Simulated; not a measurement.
# TlBr: properties at the relaxed cell, part 2 of 3

Aim: for TlBr, compute bands, density of states and charges, locate the band edges and the effective masses, compare with the cell as listed, measure the bulk modulus from energies at several volumes and compute the optical spectrum.

DFT PBE+D3(BJ), scalar-relativistic, plane waves, PAW. Earlier steps stand in the parts before.

## (4) Eigenvalues a small step from each edge

Contents of input.yaml:

```yaml
crystal:
  lattice:
    - [3.98, 0.0, 0.0]
    - [0.0, 3.98, 0.0]
    - [0.0, 0.0, 3.98]
  atoms:
    - { symbol: Tl, position: [0.0, 0.0, 0.0] }
    - { symbol: Br, position: [0.5, 0.5, 0.5] }
basis:
  ecutwfc: 420
kpoints:
  mp_grid: { grid: [8, 8, 8] }
hamiltonian:
  xc: pbe
  dispersion: d3bj
scf:
  occupations: { method: gaussian, width: 0.02 }
output:
  forces: false
  stress: false
  eigenvalues: true
  eigenstates:
    kpoints:
      - [0.0, 0.0, 0.5]
      - [0.012668733, 0.0, 0.5]
      - [-0.012668733, 0.0, 0.5]
      - [0.0, 0.012668733, 0.5]
      - [0.0, -0.012668733, 0.5]
      - [0.0, 0.0, 0.512668733]
      - [0.0, 0.0, 0.487331267]
      - [0.008958147, 0.008958147, 0.5]
      - [-0.008958147, -0.008958147, 0.5]
      - [0.008958147, 0.0, 0.508958147]
      - [-0.008958147, 0.0, 0.491041853]
      - [0.0, 0.008958147, 0.508958147]
      - [0.0, -0.008958147, 0.491041853]
      - [0.007314297, 0.007314297, 0.507314297]
      - [-0.007314297, -0.007314297, 0.492685703]
      - [0.0, 0.0, 0.5]
      - [0.012668733, 0.0, 0.5]
      - [-0.012668733, 0.0, 0.5]
      - [0.0, 0.012668733, 0.5]
      - [0.0, -0.012668733, 0.5]
      - [0.0, 0.0, 0.512668733]
      - [0.0, 0.0, 0.487331267]
      - [0.008958147, 0.008958147, 0.5]
      - [-0.008958147, -0.008958147, 0.5]
      - [0.008958147, 0.0, 0.508958147]
      - [-0.008958147, 0.0, 0.491041853]
      - [0.0, 0.008958147, 0.508958147]
      - [0.0, -0.008958147, 0.491041853]
      - [0.007314297, 0.007314297, 0.507314297]
      - [-0.007314297, -0.007314297, 0.492685703]
    e_range: [-3.355502, 3.355502]
checkpoint:
  read: start.run
  write: ck
  compress: false
  write_wavefunctions: false
  write_every: 100000
```

Started as:

```sh
$ dft run input.yaml --threads 1 --pin off --max-ram 2560MiB --backend cpu --events-out ev --progress --plain --runs-dir out
```

Output:

```text
Warning: checkpoint.read: basis.xc_grid differs: saved 2, current 1 (points along each axis for each point of the dense box; where the key is left out runs that use forces, runs that use the stress, dielectric runs by a finite field, finite-displacement phonons, runs of phonons.displacement_patterns under a GGA or a meta-GGA, phonons by method: dfpt, dielectric runs by the response, runs on support functions, runs on PAW files under a meta-GGA or a hybrid on one, runs at kind: all_electron or under a hybrid on a GGA, runs under a text's formulas of a gradient, and runs on PAW files that evaluate rPW86 or Becke's exchange or LYP's correlation can take a finer level, which can go by the root key accuracy; a number is taken as typed: the saved number, typed, holds this deck to the state's level, where the deck is accepted there); the SCF iterates at this deck's level from the saved density; a trajectory continued from that state goes on on another energy surface; basis.xc_grid: 2, typed and accepted, keeps it on the saved one
Warning: RAYON_NUM_THREADS=1 ignored (pool sized by the plan → 1); use --threads N
Engine: dft, aarch64-unknown-linux-gnu
Pseudopotentials: kind: paw
Pseudopotential: Tl, paw, valence charge 13, recommended cutoff 420 eV (normal), Tl.paw
Pseudopotential: Br, paw, valence charge 7, recommended cutoff 420 eV (normal), Br.paw
Functional definition: PBE
  parameter kappa = 0.804
  parameter beta = 0.06672455060314922
  exchange = pbe_x(kappa = kappa, mu = beta*pi^2/3)
  correlation = pbe_c(beta = beta)
Crystal: 2 atoms, lattice volume = 63.045 Å³
Basis set: ecut = 420 eV, 1237 PW (Γ)
Bands: 14, of which v1, the nominal top of the filled ones, is band 10 counted from 1 (9 counted from 0)
Symmetry: 48 space group operations
Space group: Pm-3m (ITA 221), of the structure as read, at distance tolerance 4.0e-5 Å
k-points: 35 of 512
Non-local potential: Tl, projectors of the file, l = 0: 2, l = 1: 2, l = 2: 2, l = 3: 1
Non-local potential: Br, projectors of the file, l = 0: 2, l = 1: 2, l = 2: 2
PAW form: soft (Blöchl's): semilocal exchange-correlation on the pseudo side does not see the compensation charge
PAW one-centre angular grid: Tl, 590 points (default); XC on 64 Gauss nodes
PAW one-centre angular grid: Br, 110 points (default); XC on 64 Gauss nodes
Initial density: read from a saved state, or passed on in memory by an earlier SCF of this step, an earlier step, the calling program or the single point that the run made first
Initial wavefunctions: pseudopotential atomic-orbital guess
Functional: x = pbe(κ = 0.804, μ = 0.2195149727645171), c = pbe(β = 0.06672455060314922)
iter 1 solved again at ethr=4.24e-6 eV; its pass at ethr=3.10e-3 eV (dr2=8.49e-4 eV) is discarded
SCF iter   1: F=—  HF=-14229.542112 eV  |F-HF|=—  |Δ(HF+E_count)|=         —  Δρ=8.88e-6  dr2=7.92e-8  ethr=4.24e-6  ⟨swp⟩=3.1  Hψ=4215  notcnv=0
eigensolver tolerance schedule: the retry pair's looser diagonalisation over-reported the residual by 10710.22 of it (diagonalisation noise at an unbounded share of the residual, at the tolerance the schedule requests for it); recorded, not acted on — ethr = c·dr2/N_el stays at c = 1.0e-1
preconditioner: auto → Resta (q_TF=auto, 2.253 Å⁻¹)  ε∞=3.6  [insulator: Δε(μ)=1.856 eV  Ē_g=13.036 eV  σ=0.020 eV  W_gap=1.00  n_scr=18 (ndim 8)  ℏωp=20.9 eV  f_vac=0.000  D(μ)=0.00/eV (n_scr^D=0)  ε∞_Penn≈3.6]
SCF iter   2: F=—  HF=-14229.542108 eV  |F-HF|=—  |Δ(HF+E_count)|=   3.49e-6  Δρ=3.69e-6  dr2=9.57e-9  ethr=3.96e-10  ⟨swp⟩=5.9  Hψ=2233  notcnv=0
SCF iter   3: F=-14229.542108 eV  HF=-14229.542108 eV  |F-HF|=2.73e-11  |Δ(HF+E_count)|=   1.78e-9  Δρ=1.04e-6  dr2=6.16e-10  ethr=4.79e-11  ⟨swp⟩=1.0  Hψ=1443  notcnv=0
SCF 1 converged in 3 iterations: F = -14229.542108 eV  dr2 = 6.16e-10
NSCF: frozen V_eff on 30 k-points
SCF converged after 3 iterations
Free energy (F): -14229.542108 eV
Harris-Foulkes:  -14229.542108 eV  (|F-HF|=2.73e-11)
Internal energy: -14229.542108 eV  (E = F + TS)
E sigma→0 (E₀):  -14229.542108 eV
Fermi energy:    6.083237 eV
--- Per-component energies (eV) ---
  E_band       = -41.558953
  E_kinetic    = 464.729021
  E_local      = -1221.567217  (includes V_loc(G=0)·N_el)
  E_nonlocal   = 388.123942
  E_hartree    = 426.822741
  E_xc         = -495.611821
  E_vxc        = -245.783899  (∫ρ·V_xc dr)
  E_paw        = -12408.540048  (= ΣΔE_a)
  E_vpaw       = -280.706043  (= ΣTr[D̂ρ^β])
  E_aug_tail   = 0.000033  (compensation charges beyond the density's cutoff)
  E_ewald      = -1382.950630
  E_disp       = -0.548128  (pairwise vdW)
  E_smearing   = -0.000000  (= −TS)
  E_closure    = 0.000000  (closes the sum)
  Σ components = -14229.542108   (vs F -14229.542108, Δ=0.00e0)
--- Band table (eV; the first three rows and the last of 35) ---
  k-point 0: bands = ["-8.5858", "-4.9586", "-4.9586", "-4.7823", "-4.7823", "-4.7823", "0.5103", "3.8466", "3.8466", "3.8466", "12.1625", "12.1625", "12.3811", "12.3811"]
  k-point 1: bands = ["-8.5530", "-4.9571", "-4.9392", "-4.7912", "-4.7912", "-4.7815", "0.3747", "3.9131", "3.9131", "3.9331", "10.9158", "12.1624", "12.1624", "12.2597"]
  k-point 2: bands = ["-8.4714", "-4.9534", "-4.8934", "-4.8126", "-4.8126", "-4.7796", "0.0542", "4.0822", "4.0822", "4.2319", "9.2340", "11.6403", "11.6403", "12.5382"]
  k-point 34: bands = ["-8.0483", "-4.9170", "-4.9170", "-4.9170", "-4.7272", "-4.7272", "2.4097", "3.2294", "3.2294", "3.2294", "7.2950", "7.2950", "7.2950", "17.9620"]
```

Wall time 2.2 s (1 thread of an Arm CPU, shared host); peak memory 0.29 GiB.

The search puts the valence top at k = (0.000, 0.000, 0.500) and the conduction bottom at (0.000, 0.000, 0.500), 1.86 eV apart.

Curvature masses (electron masses; step 0.02 1/Å; n/a where the band is flat or the point is no extremum):

| carrier | band | x | y | z | [110] | [101] | [011] | [111] |
| --- | --- | --- | --- | --- | --- | --- | --- | --- |
| hole | 10 | 0.47 | 0.47 | 0.26 | 0.47 | 0.33 | 0.33 | 0.37 |
| electron | 11 | 0.23 | 0.23 | 0.16 | 0.23 | 0.19 | 0.19 | 0.20 |

Spin-orbit coupling is left out. 

## (5) The cell as listed, for comparison

Contents of input.yaml:

```yaml
crystal:
  lattice:
    - [3.98, 0.0, 0.0]
    - [0.0, 3.98, 0.0]
    - [0.0, 0.0, 3.98]
  atoms:
    - { symbol: Tl, position: [0.0, 0.0, 0.0] }
    - { symbol: Br, position: [0.5, 0.5, 0.5] }
basis:
  ecutwfc: 420
kpoints:
  mp_grid: { grid: [8, 8, 8] }
hamiltonian:
  xc: pbe
  dispersion: d3bj
scf:
  occupations: { method: gaussian, width: 0.02 }
output:
  forces: true
  stress: true
  eigenvalues: true
  populations: true
```

Started as:

```sh
$ dft run input.yaml --threads 1 --pin off --max-ram 2560MiB --backend cpu --events-out ev --progress --plain --runs-dir out
```

Output (excerpt; [...] marks lines left out):

```text
[...]
SCF converged after 10 iterations
Free energy (F): -14229.542087 eV
[...]
E sigma→0 (E₀):  -14229.542087 eV
Fermi energy:    6.083267 eV
[...]
--- Forces (eV/Å), atoms counted from 1 ---
  atom   1  Tl    -0.00000000    -0.00000000     0.00000000
  atom   2  Br     0.00000000    -0.00000000    -0.00000000
[...]
--- Stress (GPa, compression-positive) ---
        0.000712      -0.000000       0.000000
        0.000000       0.000712       0.000000
        0.000000      -0.000000       0.000712
  P = ⅓ Tr σ = 0.0007 GPa (0.007 kbar)
--- Band table (eV; the first three rows and the last of 35) ---
  k-point 0: bands = ["-8.5857", "-4.9586", "-4.9586", "-4.7823", "-4.7823", "-4.7823", "0.5103", "3.8466", "3.8466", "3.8466", "12.1626", "12.1626", "12.3811", "12.3811"]
[...]
--- Löwdin populations: 2 sites ---
  site symbol       q [e]
     0     Tl     12.7900
     1     Br      7.1818
  spilling = 0.001412 (of n_electrons = 20.000000)
```

Run time: 2.2 s. Hardware: 1 thread of an Arm CPU, shared host; peak memory 0.31 GiB.

Site by site:

| atom | Löwdin electrons |
| --- | --- |
| Tl1 | 12.79 |
| Br2 | 7.18 |

## (6) Point at V/V0 = 0.97

input.yaml, as its differences from that of step 5:

```diff
@@ -2,5 +2,5 @@
   lattice:
-    - [3.98, 0.0, 0.0]
-    - [0.0, 3.98, 0.0]
-    - [0.0, 0.0, 3.98]
+    - [3.939795231, 0.0, 0.0]
+    - [0.0, 3.939795231, 0.0]
+    - [0.0, 0.0, 3.939795231]
   atoms:
@@ -21,2 +21 @@
   eigenvalues: true
-  populations: true
```

Started as:

```sh
$ dft run input.yaml --threads 1 --pin off --max-ram 2560MiB --backend cpu --events-out ev --progress --plain --runs-dir out
```

Output (excerpt; [...] marks lines left out):

```text
Warning: RAYON_NUM_THREADS=1 ignored (pool sized by the plan → 1); use --threads N
[...]
[... 4 set-up lines as earlier in the session ...]
[...]
Crystal: 2 atoms, lattice volume = 61.153 Å³
[...]
  atom   1  Tl    -0.00000000     0.00000000    -0.00000000
  atom   2  Br     0.00000000     0.00000000     0.00000000
[...]
--- Stress (GPa, compression-positive) ---
        0.651778       0.000000       0.000000
       -0.000000       0.651778       0.000000
        0.000000       0.000000       0.651778
  P = ⅓ Tr σ = 0.6518 GPa (6.518 kbar)
--- Band table (eV; the first three rows and the last of 35) ---
  k-point 0: bands = ["-8.3524", "-4.6048", "-4.6048", "-4.4121", "-4.4121", "-4.4121", "0.8549", "4.1300", "4.1300", "4.1300", "12.4945", "12.4945", "12.9058", "12.9058"]
[...]
```

Wall time 1.8 s (1 thread of an Arm CPU, shared host); peak memory 0.3 GiB.

## (7) Point at V/V0 = 1.03

input.yaml, as its differences from that of step 6:

```diff
@@ -2,5 +2,5 @@
   lattice:
-    - [3.939795231, 0.0, 0.0]
-    - [0.0, 3.939795231, 0.0]
-    - [0.0, 0.0, 3.939795231]
+    - [4.0194085035, 0.0, 0.0]
+    - [0.0, 4.0194085035, 0.0]
+    - [0.0, 0.0, 4.0194085035]
   atoms:
```

Started as:

```sh
$ dft run input.yaml --threads 1 --pin off --max-ram 2560MiB --backend cpu --events-out ev --progress --plain --runs-dir out
```

Output (excerpt; [...] marks lines left out):

```text
Warning: RAYON_NUM_THREADS=1 ignored (pool sized by the plan → 1); use --threads N
[...]
[... 4 set-up lines as earlier in the session ...]
[...]
Crystal: 2 atoms, lattice volume = 64.936 Å³
Basis set: ecut = 420 eV, 1309 PW (Γ), exchange–correlation on 54×54×54 points (8 copies of the dense FFT grid, shifted against one another)
[...]
WARN: dispersion: an atom stands within reach of a switch of its C6 between two reference coordination numbers of its element: through that C6 alone, e_disp changes by 0.025 eV or more while the distances to its neighbours run over a stretch of 0.05 Å that contains this geometry (sites [...]
Free energy (F): -14229.542377 eV
[...]
E sigma→0 (E₀):  -14229.542377 eV
Fermi energy:    5.726559 eV
[...]
--- Forces (eV/Å), atoms counted from 1 ---
  atom   1  Tl    -0.00000000     0.00000000     0.00000000
  atom   2  Br     0.00000000     0.00000000     0.00000000
[...]
--- Stress (GPa, compression-positive) ---
        0.365607       0.000000       0.000000
        0.000000       0.365607       0.000000
       -0.000000       0.000000       0.365607
  P = ⅓ Tr σ = 0.3656 GPa (3.656 kbar)
--- Band table (eV; the first three rows and the last of 35) ---
  k-point 0: bands = ["-8.8068", "-5.2951", "-5.2951", "-5.1335", "-5.1335", "-5.1335", "0.1871", "3.5807", "3.5807", "3.5807", "11.8497", "11.8497", "11.8871", "11.8871"]
[...]
```

Run time: 4.5 s. Hardware: 1 thread of an Arm CPU, shared host; peak memory 0.32 GiB.

## (8) Volume × 0.94

input.yaml, as its differences from that of step 7:

```diff
@@ -2,5 +2,5 @@
   lattice:
-    - [4.0194085035, 0.0, 0.0]
-    - [0.0, 4.0194085035, 0.0]
-    - [0.0, 0.0, 4.0194085035]
+    - [3.8987527127, 0.0, 0.0]
+    - [0.0, 3.8987527127, 0.0]
+    - [0.0, 0.0, 3.8987527127]
   atoms:
```

Started as:

```sh
$ dft run input.yaml --threads 1 --pin off --max-ram 2560MiB --backend cpu --events-out ev --progress --plain --runs-dir out
```

Output (excerpt; [...] marks lines left out):

```text
[...]
SCF converged after 7 iterations
Free energy (F): -14229.525756 eV
[...]
E sigma→0 (E₀):  -14229.525756 eV
Fermi energy:    6.875000 eV
[...]
--- Forces (eV/Å), atoms counted from 1 ---
  atom   1  Tl    -0.00000000    -0.00000000     0.00000000
  atom   2  Br     0.00000000    -0.00000000     0.00000000
[...]
--- Stress (GPa, compression-positive) ---
        1.558516       0.000000       0.000000
        0.000000       1.558516       0.000000
        0.000000       0.000000       1.558516
  P = ⅓ Tr σ = 1.5585 GPa (15.585 kbar)
--- Band table (eV; the first three rows and the last of 35) ---
  k-point 0: bands = ["-8.1054", "-4.2326", "-4.2326", "-4.0213", "-4.0213", "-4.0213", "1.2233", "4.4330", "4.4330", "4.4330", "12.8476", "12.8476", "13.4643", "13.4643"]
[...]
```

It took 1.5 s on 1 thread of an Arm CPU, shared host; peak memory 0.3 GiB.

[end of part 2 of 3]
